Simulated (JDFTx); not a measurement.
# AlP (F-43m) in JDFTx: equation of state

Aim: energy against volume of AlP in PBEsol, for its equilibrium volume and stiffness.

Everything below comes from runs of JDFTx 1.7.0 (patched build). Logs are shortened: lines on timing, memory, paths and dates and some standing lists are left out, and cuts for length are marked. The log counts tension as positive stress, the text compression.

## Step 1: The structure

The structure is cubic, space group F-43m (No. 216). Conventional cell: a = 5.451 Å, b = 5.451 Å, c = 5.451 Å, α = 90.00°, β = 90.00°, γ = 90.00°. P (site symmetry -43m) has 4 Al at 2.36 Å as nearest neighbours. Al (site symmetry -43m) has 4 P at 2.36 Å as nearest neighbours.

## Step 2: Equation of state, PBEsol, 19.03 Å³/atom (volume scaled by 0.94)

Contents of AlP.in:

```
lattice \
    0.0000000000     5.0453078558     5.0453078558 \
    5.0453078558     0.0000000000     5.0453078558 \
    5.0453078558     5.0453078558     0.0000000000
coords-type Lattice
ion P      0.7500000000     0.7500000000     0.7500000000 1
ion Al     0.0000000000     0.0000000000     0.0000000000 1

ion-species pseudo/P.upf
ion-species pseudo/Al.upf
elec-cutoff 22 176
elec-ex-corr gga-PBEsol
kpoint-folding 8 8 8
elec-smearing Fermi 0.0018374661
elec-n-bands 9
electronic-SCF nIterations 100 energyDiffThreshold 1e-09
electronic-minimize nIterations 30 energyDiffThreshold 1e-7
forces-output-coords Cartesian

dump-name run.$VAR
dump End Ecomponents EigStats BandEigs Kpoints Forces Stress
```

Potentials or basis: PseudoDojo-SR-PBEsol-0.4.1-standard with smoothed tails.

Started as:

```bash
> jdftx -c 1 -i AlP.in -o AlP.out
```

Standard output:

```text
*************** JDFTx 1.7.0 (patched build) ***************

Input parsed successfully to the following command list (including defaults):
[... the input with its defaults ...]

---------- Setting up symmetries ----------

Found 48 point-group symmetries of the bravais lattice
Found 24 space-group symmetries with basis
Applied RMS atom displacement 0 bohrs to make symmetries exact.

---------- Initializing the Grid ----------
R =
[            0      5.04531      5.04531  ]
[      5.04531            0      5.04531  ]
[      5.04531      5.04531            0  ]
unit cell volume = 256.858
G =
[  -0.622676   0.622676   0.622676  ]
[   0.622676  -0.622676   0.622676  ]
[   0.622676   0.622676  -0.622676  ]
Minimum fftbox size, Smin = [  44  44  44  ]
Chosen fftbox size, S = [  48  48  48  ]

---------- Initializing tighter grid for wavefunction operations ----------
R =
[            0      5.04531      5.04531  ]
[      5.04531            0      5.04531  ]
[      5.04531      5.04531            0  ]
unit cell volume = 256.858
G =
[  -0.622676   0.622676   0.622676  ]
[   0.622676  -0.622676   0.622676  ]
[   0.622676   0.622676  -0.622676  ]
Minimum fftbox size, Smin = [  32  32  32  ]
Chosen fftbox size, S = [  32  32  32  ]

---------- Exchange Correlation functional ----------
Initalized PBEsol GGA exchange.
Initalized PBEsol GGA correlation.

---------- Setting up pseudopotentials ----------
Width of ionic core gaussian charges (only for fluid interactions / plotting) set to 0

Reading pseudopotential file 'pseudo/P.upf':
  'P' pseudopotential, 'PBESOL' functional
  Generated using ONCVPSP code by D. R. Hamann
  5 valence electrons, 2 orbitals, 6 projectors, 1001 radial grid points, with lMax = 2
    3S    l: 0   occupation:  2.0   eigenvalue: -0.511448
    3P    l: 1   occupation:  3.0   eigenvalue: -0.201377
  Core radius for overlap checks: 1.66 bohrs.

Reading pseudopotential file 'pseudo/Al.upf':
  'Al' pseudopotential, 'PBESOL' functional
  Generated using ONCVPSP code by D. R. Hamann
  3 valence electrons, 2 orbitals, 6 projectors, 1001 radial grid points, with lMax = 2
    3S    l: 0   occupation:  2.0   eigenvalue: -0.283523
    3P    l: 1   occupation:  1.0   eigenvalue: -0.098840
  Core radius for overlap checks: 1.74 bohrs.

Initialized 2 species with 2 total atoms.

Folded 1 k-points by 8x8x8 to 512 k-points.

---------- Setting up k-points, bands, fillings ----------
Adding inversion symmetry to k-mesh for non-inversion-symmetric unit cell.
Reduced to 29 k-points under symmetry.
Computing the number of bands and number of electrons
Calculating initial fillings.
nElectrons:   8.000000   nBands: 9   nStates: 29

----- Setting up reduced wavefunction bases (one per k-point) -----
average nbasis = 1266.697 , ideal nbasis = 1265.963

---------- Setting up ewald sum ----------
Optimum gaussian width for ewald sums = 2.291492 bohr.
Real space sum over 1331 unit cells with max indices [  5  5  5  ]
Reciprocal space sum over 2197 terms with max indices [  6  6  6  ]

---------- Allocating electronic variables ----------
Initializing wave functions:  linear combination of atomic orbitals
Note: number of bands (9) exceeds available atomic orbitals (8)
P pseudo-atom occupations:   s ( 2 )  p ( 3 )
Al pseudo-atom occupations:   s ( 2 )  p ( 1 )
	FillingsUpdate:  mu: +0.287525177  nElectrons: 8.000000
LCAOMinimize: Iter:   0  F: -8.6815616119757379  |grad|_K:  4.340e-03  alpha:  1.000e+00
	FillingsUpdate:  mu: +0.277259939  nElectrons: 8.000000
LCAOMinimize: Iter:   1  F: -8.6936367230684191  |grad|_K:  8.831e-05  alpha:  5.220e-01  linmin: -5.681e-01  cgtest:  9.194e-01
LCAOMinimize: Encountered beta<0, resetting CG.
	FillingsUpdate:  mu: +0.277151161  nElectrons: 8.000000
LCAOMinimize: Iter:   2  F: -8.6936417145833929  |grad|_K:  1.161e-05  alpha:  5.450e-01  linmin:  3.899e-03  cgtest: -7.408e-03
	FillingsUpdate:  mu: +0.277154426  nElectrons: 8.000000
LCAOMinimize: Iter:   3  F: -8.6936418613278708  |grad|_K:  3.553e-07  alpha:  9.284e-01  linmin:  1.134e-02  cgtest:  1.842e-02
	FillingsUpdate:  mu: +0.277155668  nElectrons: 8.000000
LCAOMinimize: Iter:   4  F: -8.6936418614633126  |grad|_K:  7.527e-08  alpha:  9.134e-01  linmin: -2.800e-04  cgtest:  2.069e-03
LCAOMinimize: Converged (|Delta F|<1.000000e-06 for 2 iters).

-------- Electronic minimization -----------
Will mix electronic density at each iteration.
	FillingsUpdate:  mu: +0.277155668  nElectrons: 8.000000
	FillingsUpdate:  mu: +0.229609214  nElectrons: 8.000000
SCF: Cycle:  0   F: -8.749860689093408   dF: -5.622e-02   |Residual|: 5.738e-02   |deigs|: 1.623e-01
	FillingsUpdate:  mu: +0.228743628  nElectrons: 8.000000
SCF: Cycle:  1   F: -8.751392856199612   dF: -1.532e-03   |Residual|: 3.238e-02   |deigs|: 1.196e-02
	FillingsUpdate:  mu: +0.230767717  nElectrons: 8.000000
SCF: Cycle:  2   F: -8.751708371307767   dF: -3.155e-04   |Residual|: 4.329e-03   |deigs|: 3.164e-03
	FillingsUpdate:  mu: +0.230950990  nElectrons: 8.000000
SCF: Cycle:  3   F: -8.751723049617270   dF: -1.468e-05   |Residual|: 1.954e-03   |deigs|: 7.931e-04
	FillingsUpdate:  mu: +0.231341068  nElectrons: 8.000000
SCF: Cycle:  4   F: -8.751725298627036   dF: -2.249e-06   |Residual|: 6.352e-04   |deigs|: 4.189e-04
	FillingsUpdate:  mu: +0.231351244  nElectrons: 8.000000
SCF: Cycle:  5   F: -8.751725652700777   dF: -3.541e-07   |Residual|: 9.071e-05   |deigs|: 1.708e-04
	FillingsUpdate:  mu: +0.231352819  nElectrons: 8.000000
SCF: Cycle:  6   F: -8.751725765952434   dF: -1.133e-07   |Residual|: 2.863e-05   |deigs|: 1.407e-04
	FillingsUpdate:  mu: +0.231350126  nElectrons: 8.000000
SCF: Cycle:  7   F: -8.751725812162800   dF: -4.621e-08   |Residual|: 1.793e-05   |deigs|: 1.285e-04
	FillingsUpdate:  mu: +0.231353202  nElectrons: 8.000000
SCF: Cycle:  8   F: -8.751725826014201   dF: -1.385e-08   |Residual|: 3.571e-06   |deigs|: 1.057e-04
	FillingsUpdate:  mu: +0.231352995  nElectrons: 8.000000
SCF: Cycle:  9   F: -8.751725831909939   dF: -5.896e-09   |Residual|: 2.805e-06   |deigs|: 1.361e-04
	FillingsUpdate:  mu: +0.231353251  nElectrons: 8.000000
SCF: Cycle: 10   F: -8.751725833813415   dF: -1.903e-09   |Residual|: 5.461e-07   |deigs|: 1.381e-04
	FillingsUpdate:  mu: +0.231353328  nElectrons: 8.000000
SCF: Cycle: 11   F: -8.751725834718101   dF: -9.047e-10   |Residual|: 4.150e-07   |deigs|: 1.392e-04
	FillingsUpdate:  mu: +0.231353293  nElectrons: 8.000000
SCF: Cycle: 12   F: -8.751725834954692   dF: -2.366e-10   |Residual|: 4.254e-07   |deigs|: 1.289e-04
SCF: Converged (|Delta E|<1.000000e-09 for 2 iters).

Setting wave functions to eigenvectors of Hamiltonian

# Stress tensor in Cartesian coordinates [Eh/a0^3]:
[ -0.000244926            0            0  ]
[            0 -0.000244926            0  ]
[            0            0 -0.000244926  ]

# Ionic positions in lattice coordinates:
ion P   0.750000000000000   0.750000000000000   0.750000000000000 1
ion Al   0.000000000000000   0.000000000000000   0.000000000000000 1

# Forces in Cartesian coordinates:
force P  -0.000000000000000  -0.000000000000000   0.000000000000000 1
force Al   0.000000000000000   0.000000000000000  -0.000000000000000 1

# Energy components:
   Eewald =       -8.9163731314159858
       EH =        0.8637936640279266
     Eloc =       -3.0353730391148428
      Enl =        1.5060263835172341
      Exc =       -3.1632946827822952
 Exc_core =        0.5294193465946511
       KE =        3.4640756259569994
-------------------------------------
     Etot =       -8.7517258332163124
       TS =        0.0000000017383796
-------------------------------------
        F =       -8.7517258349546925

IonicMinimize: Iter:   0  F: -8.751725834954692  |grad|_K:       -nan
IonicMinimize: None of the convergence criteria satisfied after 0 iterations.

#--- Lowdin population analysis ---
# oxidation-state P -0.315
# oxidation-state Al +0.374

Dumping 'run.eigStats' ...
	eMin: -0.231257 at state 0 ( [ +0.000000 +0.000000 +0.000000 ] spin 0 )
	HOMO: +0.207190 at state 0 ( [ +0.000000 +0.000000 +0.000000 ] spin 0 )
	mu  : +0.231353
	LUMO: +0.254851 at state 20 ( [ +0.000000 +0.500000 +0.500000 ] spin 0 )
	eMax: +0.672769 at state 20 ( [ +0.000000 +0.500000 +0.500000 ] spin 0 )
	HOMO-LUMO gap: +0.047661
	Optical gap  : +0.131013 at state 20 ( [ +0.000000 +0.500000 +0.500000 ] spin 0 )
Done!
[note: mu as printed may lie anywhere between the filled and the empty levels]
```

Run time: 10 s. Hardware: 1 thread of Intel Xeon 6975P-C (Granite Rapids), shared host; peak memory 0.07 GiB.

Results:

```yaml
Free_energy: -238.1466 eV
Pressure: 7.2 GPa
Band_gap_on_the_k_mesh: 1.30 eV, indirect (least direct gap 3.57 eV)
Loewdin_charges: P -0.32; Al +0.37 e
```

## Step 3: Equation of state, PBEsol, 19.44 Å³/atom (volume scaled by 0.96)

AlP.in: that of step 2 with these lines changed.

```diff
@@ -1,5 +1,5 @@
 lattice \
-    0.0000000000     5.0453078558     5.0453078558 \
-    5.0453078558     0.0000000000     5.0453078558 \
-    5.0453078558     5.0453078558     0.0000000000
+    0.0000000000     5.0808393635     5.0808393635 \
+    5.0808393635     0.0000000000     5.0808393635 \
+    5.0808393635     5.0808393635     0.0000000000
 coords-type Lattice
```

Potentials or basis: PseudoDojo-SR-PBEsol-0.4.1-standard with smoothed tails.

Started as:

```bash
> jdftx -c 1 -i AlP.in -o AlP.out
```

Wall time 10 s (1 thread of Intel Xeon 6975P-C (Granite Rapids), shared host); peak memory 0.07 GiB.

It converged, with:

```
Free energy            : -238.1771 eV
Pressure               : 4.9 GPa
Band gap on the k mesh : 1.34 eV, indirect (least direct gap 3.56 eV)
Loewdin charges        : P -0.31; Al +0.37 e
```

## Step 4: Equation of state, PBEsol, 19.84 Å³/atom (volume scaled by 0.98)

AlP.in: that of step 3 with these lines changed.

```diff
@@ -1,5 +1,5 @@
 lattice \
-    0.0000000000     5.0808393635     5.0808393635 \
-    5.0808393635     0.0000000000     5.0808393635 \
-    5.0808393635     5.0808393635     0.0000000000
+    0.0000000000     5.1158807423     5.1158807423 \
+    5.1158807423     0.0000000000     5.1158807423 \
+    5.1158807423     5.1158807423     0.0000000000
 coords-type Lattice
```

Started as:

```bash
> jdftx -c 1 -i AlP.in -o AlP.out
```

It took 10 s on 1 thread of Intel Xeon 6975P-C (Granite Rapids), shared host; peak memory 0.07 GiB.

The run converged. Its results:

```
Free energy            : -238.1963 eV
Pressure               : 2.8 GPa
Band gap on the k mesh : 1.39 eV, indirect (least direct gap 3.38 eV)
Loewdin charges        : P -0.31; Al +0.37 e
```

## Step 5: Equation of state, PBEsol, 20.25 Å³/atom

AlP.in: that of step 4 with these lines changed.

```diff
@@ -1,5 +1,5 @@
 lattice \
-    0.0000000000     5.1158807423     5.1158807423 \
-    5.1158807423     0.0000000000     5.1158807423 \
-    5.1158807423     5.1158807423     0.0000000000
+    0.0000000000     5.1504485527     5.1504485527 \
+    5.1504485527     0.0000000000     5.1504485527 \
+    5.1504485527     5.1504485527     0.0000000000
 coords-type Lattice
```

Started as:

```bash
> jdftx -c 1 -i AlP.in -o AlP.out
```

Wall time 10 s (1 thread of Intel Xeon 6975P-C (Granite Rapids), shared host); peak memory 0.08 GiB.

It converged, with:

```yaml
Free_energy: -238.2055 eV
Pressure: 0.9 GPa
Band_gap_on_the_k_mesh: 1.43 eV, indirect (least direct gap 3.21 eV)
Loewdin_charges: P -0.31; Al +0.37 e
```

## Step 6: Equation of state, PBEsol, 20.65 Å³/atom (volume scaled by 1.02)

AlP.in: that of step 5 with these lines changed.

```diff
@@ -1,5 +1,5 @@
 lattice \
-    0.0000000000     5.1504485527     5.1504485527 \
-    5.1504485527     0.0000000000     5.1504485527 \
-    5.1504485527     5.1504485527     0.0000000000
+    0.0000000000     5.1845584775     5.1845584775 \
+    5.1845584775     0.0000000000     5.1845584775 \
+    5.1845584775     5.1845584775     0.0000000000
 coords-type Lattice
```

Potentials or basis: PseudoDojo-SR-PBEsol-0.4.1-standard with smoothed tails.

Started as:

```bash
> jdftx -c 1 -i AlP.in -o AlP.out
```

Wall time 10 s (1 thread of Intel Xeon 6975P-C (Granite Rapids), shared host); peak memory 0.08 GiB.

The run converged. Its results:

- Free energy: -238.2055 eV
- Pressure: -0.8 GPa
- Band gap on the k mesh: 1.46 eV, indirect (least direct gap 3.05 eV)
- Loewdin charges: P -0.31; Al +0.37 e

## Step 7: Equation of state, PBEsol, 21.06 Å³/atom (volume scaled by 1.04)

AlP.in: that of step 6 with these lines changed.

```diff
@@ -1,5 +1,5 @@
 lattice \
-    0.0000000000     5.1845584775     5.1845584775 \
-    5.1845584775     0.0000000000     5.1845584775 \
-    5.1845584775     5.1845584775     0.0000000000
+    0.0000000000     5.2182253850     5.2182253850 \
+    5.2182253850     0.0000000000     5.2182253850 \
+    5.2182253850     5.2182253850     0.0000000000
 coords-type Lattice
```

Started as:

```bash
> jdftx -c 1 -i AlP.in -o AlP.out
```

Wall time 11 s (1 thread of Intel Xeon 6975P-C (Granite Rapids), shared host); peak memory 0.08 GiB.

The run converged. Its results:

```
Free energy            : -238.1973 eV
Pressure               : -2.4 GPa
Band gap on the k mesh : 1.50 eV, indirect (least direct gap 2.89 eV)
Loewdin charges        : P -0.31; Al +0.36 e
```

## Step 8: Equation of state, PBEsol, 21.46 Å³/atom (volume scaled by 1.06)

AlP.in: that of step 7 with these lines changed.

```diff
@@ -1,5 +1,5 @@
 lattice \
-    0.0000000000     5.2182253850     5.2182253850 \
-    5.2182253850     0.0000000000     5.2182253850 \
-    5.2182253850     5.2182253850     0.0000000000
+    0.0000000000     5.2514633855     5.2514633855 \
+    5.2514633855     0.0000000000     5.2514633855 \
+    5.2514633855     5.2514633855     0.0000000000
 coords-type Lattice
```

Started as:

```bash
> jdftx -c 1 -i AlP.in -o AlP.out
```

Wall time 11 s (1 thread of Intel Xeon 6975P-C (Granite Rapids), shared host); peak memory 0.07 GiB.

It converged, with:

```yaml
Free_energy: -238.1816 eV
Pressure: -3.8 GPa
Band_gap_on_the_k_mesh: 1.53 eV, indirect (least direct gap 2.73 eV)
Loewdin_charges: P -0.31; Al +0.36 e
```

## Step 9: Equation of state, PBEsol

Potentials or basis: PseudoDojo-SR-PBEsol-0.4.1-standard with smoothed tails.

No new run: the results of the series are fitted here.

What came out:

* Equilibrium volume: 20.45 Å³/atom
* Bulk modulus: 87 GPa
* Pressure derivative of the bulk modulus: 4.1

Energy against volume, from the lowest point:
```csv
volume (Å³/atom),energy (meV/atom)
19.031,29.47
19.436,14.24
19.841,4.60
20.246,0.01
20.651,0.00
21.056,4.11
21.461,11.96
```

Zero-point motion and thermal expansion aren't in these numbers.
